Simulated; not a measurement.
# What moves the gap on the k mesh of KI?

```xyz
2
Lattice="0.0000 3.5246 3.5246 3.5246 0.0000 3.5246 3.5246 3.5246 0.0000" Properties=species:S:1:pos:R:3 pbc="T T T"
K     0.0000    0.0000    0.0000
I     3.5246    3.5246    3.5246
```

Atoms are numbered in the order listed.

The cell is COD entry 9009735, as deposited and not checked against the literature; nothing was relaxed.

Method: DFT, PBE, all-electron LAPW, scalar-relativistic.

Settings: a Γ-centred 8×8×8 k mesh, Fermi–Dirac smearing of 0.01 eV, basis error target 1 meV/atom, no spin polarisation.

Spin–orbit coupling is off unless a change turns it on.

Spin–orbit coupling changes the gaps of such heavy atoms strongly.

In this reference run the gap on the k mesh is 3.98 eV. Each change below is made alone, on the same k mesh, with fractional coordinates held unless an atom is moved; x, y and z are the Cartesian axes.

(1) Order the changes by the shift of the gap on the k mesh, most negative first.
A. functional lda
B. volume scaled by 0.9405
C. spin-orbit coupling on
D. volume scaled by 1.06
E. functional r2scan
F. no relativity

## Answers

(1) A (-0.36 eV), C (-0.32 eV), D (-0.13 eV), B (+0.15 eV), F (+0.47 eV), E (+0.65 eV).

Cost: 7 timed runs behind this (inputs of 2 atoms) took 2.7 to 46 s of wall time each (median 5.5 s), on one thread of Arm Neoverse V2 (where recorded). Launch command of the longest: `dft run input.yaml --threads 1 --pin off --max-ram 2048MiB --backend cpu --events-out ev --progress --plain --runs-dir out`. Some hosts were shared, and the program was a development build.
